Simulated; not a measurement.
# Property card for TeRh

The calculation used an electronic-structure code, DFT r2SCAN, scalar-relativistic, plane waves, PAW.

Cutoff 500 eV; k points 12×12×8 on the computed 4-atom cell (Γ-centred); Gaussian smearing, width 0.10 eV; no spin polarisation.

The structure is relaxed at this level of theory with its symmetry kept. Whether it is the stable form of this composition wasn't checked.

```
Te Rh
1.0
     4.02032    0.00000    0.00000
    -2.01016    3.48170    0.00000
     0.00000    0.00000    5.70919
Te Rh
2 2
Direct
  0.33333 0.66667 0.25000
  0.66667 0.33333 0.75000
  0.00000 0.00000 0.00000
  0.00000 0.00000 0.50000
```

| Quantity | Value |
| --- | --- |
| Space group | P6_3/mmc (No. 194) |
| Volume per atom | 19.98 Å³ |
| Formation energy from the elements' standard states (uncorrected) | -0.341 eV/atom |
| Generalised Kohn–Sham band gap | none (metal) |
| Density of states at the Fermi level | 2.41 states/eV per cell |
| Löwdin character within 0.5 eV of the Fermi level | Rh 4d 57 %, Te 5p 32 % |
| Bulk modulus | 134 GPa |
| Its pressure derivative | 5.1 |
| Bader charges (e) | Te (2 in the cell) 0.17, Rh (2 in the cell) -0.17 |

Spin-orbit coupling is left out, which matters for the bands of heavy elements.

Timing: 11 of the runs behind this needed 7.6 s to 3.9 min of wall time each (median 98 s), on 1 to 4 threads of Arm Neoverse V1 (where recorded). Among them: r2SCAN fixed-volume relaxation (7 runs), 81 s to 1.9 min each on one thread; r2SCAN cell relaxation, 3.9 min on one thread. This isn't a like-for-like benchmark. Some hosts were shared, and the program was a development build.
